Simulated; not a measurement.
LaP:

```
CELL_PARAMETERS angstrom
0.00000 3.01250 3.01250
3.01250 0.00000 3.01250
3.01250 3.01250 0.00000
ATOMIC_POSITIONS crystal
La 0.00000 0.00000 0.00000
P 0.50000 0.50000 0.50000
```

Base run:

```yaml
Program: an electronic-structure code
Functional: PBEsol
Potentials_or_basis: all-electron PAW datasets made for the crystal
Cutoff: 260 eV
Density_cutoff: 1040 eV
k_mesh: 6 × 6 × 6
Occupations: fermi-dirac, width 0.05 eV
Spin: no spin polarisation
```

Its results: band gap on the k mesh none (metal or under the smearing width).

The run is repeated on the same cell with these changes: functional from PBEsol to PBE0; cutoff from 260 eV to 290 eV; density cutoff from 1040 eV to 1160 eV. What comes out?

Band gap on the k mesh 0.66 eV, indirect (least direct gap 1.03 eV).

PBE0 gives the wider gap, since exact exchange removes part of the self-interaction.

Caveats: the k mesh is thin for a metal, which can move the energy by tens of meV per atom (some runs); the program warned that the printed levels may be off, so bands, gaps and densities of states are rough (some runs); spin-orbit coupling is left out, which moves the levels of the heavy elements (some runs).

A k mesh can miss the band edges.

Not every run made on this cell is shown here.

Wall-clock times with 2 atoms in the input: PBEsol single point, 2 s; PBE0 single point, 1.8 min. They ran on 2 threads of Arm Neoverse V1. Launch command: `dft run input.yaml --threads 2 --pin off --max-ram 8192MiB --backend cpu --events-out ev --progress --plain --runs-dir out`. This isn't a like-for-like benchmark. The hosts were shared with other jobs. The program was a development build.
